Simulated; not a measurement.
A surface is cut from this relaxed crystal of AlCu:

```yaml
crystal:
  lattice:
    - [6.04799, -2.05164, 0.01255]
    - [6.04799, 2.05164, 0.01255]
    - [-3.95878, 0.00000, 5.67453]
  atoms:
    - { symbol: Al, position: [0.50000, 0.50000, 0.50000] }
    - { symbol: Al, position: [0.15565, 0.15565, 0.85056] }
    - { symbol: Al, position: [0.84435, 0.84435, 0.14944] }
    - { symbol: Al, position: [0.37820, 0.37820, 0.76165] }
    - { symbol: Al, position: [0.62180, 0.62180, 0.23835] }
    - { symbol: Cu, position: [0.00000, 0.00000, 0.00000] }
    - { symbol: Cu, position: [0.25815, 0.25815, 0.27547] }
    - { symbol: Cu, position: [0.74185, 0.74185, 0.72453] }
    - { symbol: Cu, position: [0.10902, 0.10902, 0.44609] }
    - { symbol: Cu, position: [0.89098, 0.89098, 0.55391] }
```

Miller indices refer to the conventional cell of C2/m (No. 12), a = 12.096 Å, b = 4.103 Å, c = 6.919 Å, α = 90.00°, β = 124.78°, γ = 90.00°.

Consider the (001) slab of 16 planes, 10.9 Å thick with 15 Å of vacuum as cut; outer planes Al (top) and AlCu (bottom), all atoms relaxed.

Method: DFT PBE, scalar-relativistic, plane waves, PAW. Plane waves to 420 eV, a k mesh through Γ of 9×6×1 on the computed 20-atom cell and Gaussian smearing (0.10 eV); no spin polarisation. A dipole correction removes the field between periodic images along c.

(1) Predict the surface energy (mean of both faces).

(2) Give the work function.

(3) Predict the dipole of the slab along +c, per cell.

(4) The top two planes lie 0.849 Å apart in the bulk. How does relaxation change this?

## Answers

(1) 1.55 J/m².

(2) 4.59 eV (top), 4.26 eV (bottom).

(3) -0.05 e·Å.

(4) The spacing becomes 0.802 Å (-5.5 %).

Wall time of the runs, where recorded: PBE single point (2 runs, 10 to 20 atoms), 96 s to 3.4 min each on 1 to 2 threads; PBE relaxation (20 atoms), 18 min on 2 threads; PBE cell relaxation (10 atoms), 19 min on one thread. They ran on AMD EPYC 7R43 (Zen 3) or Intel Xeon at 2.6 GHz (Ice Lake). Launch command of the longest: `dft run input.yaml --threads 1 --pin off --max-ram 2560MiB --backend cpu --events-out ev --progress --plain --runs-dir out`. This isn't a like-for-like benchmark. The hosts were shared, and the program was a development build.
